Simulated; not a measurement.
Runs of the program on Li. Symmetry: Im-3m, No. 229, cubic system. Conventional cell: a = 3.509 Å, b = 3.509 Å, c = 3.509 Å, α = 90.00°, β = 90.00°, γ = 90.00°. Li (site symmetry m-3m) is surrounded by 8 Li at 3.04 Å.

```csv
task,level,cell,k mesh,cutoff (eV),smearing,gap on the mesh (eV),pressure (GPa),relaxed volume (Å³/atom)
relaxation of cell and atoms,LDA,relaxed,11 × 11 × 11,-,fermi-dirac 0.05 eV,-,0.0,(a)
band structure,LDA,as given,11 × 11 × 11,68,fermi-dirac 0.05 eV,-,-1.6,-
band structure,RPBE,as given,11 × 11 × 11,66,fermi-dirac 0.05 eV,-,-0.3,-
elastic constants,LDA,as given,8 × 8 × 8,75,fermi-dirac 0.05 eV,none,-1.5,-
single point,LDA,as given,11 × 11 × 11,68,gaussian 0.02 eV,none,-1.5,-
band structure,revPBE,as given,11 × 11 × 11,66,fermi-dirac 0.05 eV,-,-0.3,-
band structure,r2SCAN,as given,11 × 11 × 11,67,fermi-dirac 0.05 eV,-,-0.3,-
relaxation of the atoms,LDA,atoms relaxed from: volume scaled by 1.25,11 × 11 × 11,-,gaussian 0.05 eV,-,-2.9,-
relaxation of cell and atoms,RPBE+D4,relaxed,11 × 11 × 11,-,fermi-dirac 0.05 eV,-,0.0,20.60
```

Alike in all rows: potentials or basis all-electron LAPW, scalar-relativistic; no spin polarisation; basis error allowed 0.001 eV/atom.

Question: Fill in the values left out.

Answer: (a) 19.03.

Caveats: the volume moved by -12 % from the deposited cell, more than functionals usually miss (some runs); the k mesh is thin for a metal, which can move the energy by tens of meV per atom (some runs); a metal's response needs a denser mesh (some runs); the elastic tensor has a negative eigenvalue, so either the cell is unstable as it stands or the mesh is too thin (some runs); the relaxation stopped at its first step, so nothing moved (some runs).

A gap of «none» marks a metal or a gap under the smearing width.

Runs at the PBE level aren't shown here.

Time and hardware: 9 timed runs behind this took 0.57 to 3.4 s of wall time each (median 1.4 s), on one thread of various Arm Neoverse and Intel Xeon processors. Among them: LDA single point, 0.57 s; LDA band structure, 0.82 s; revPBE band structure, 1.1 s; LDA relaxation, 1.5 s; RPBE+D4 cell relaxation, 1.8 s; LDA elastic-constant run, 3.4 s. Each time covers all that its run computed. The hosts were shared, so the times are rough. The program was a development build.
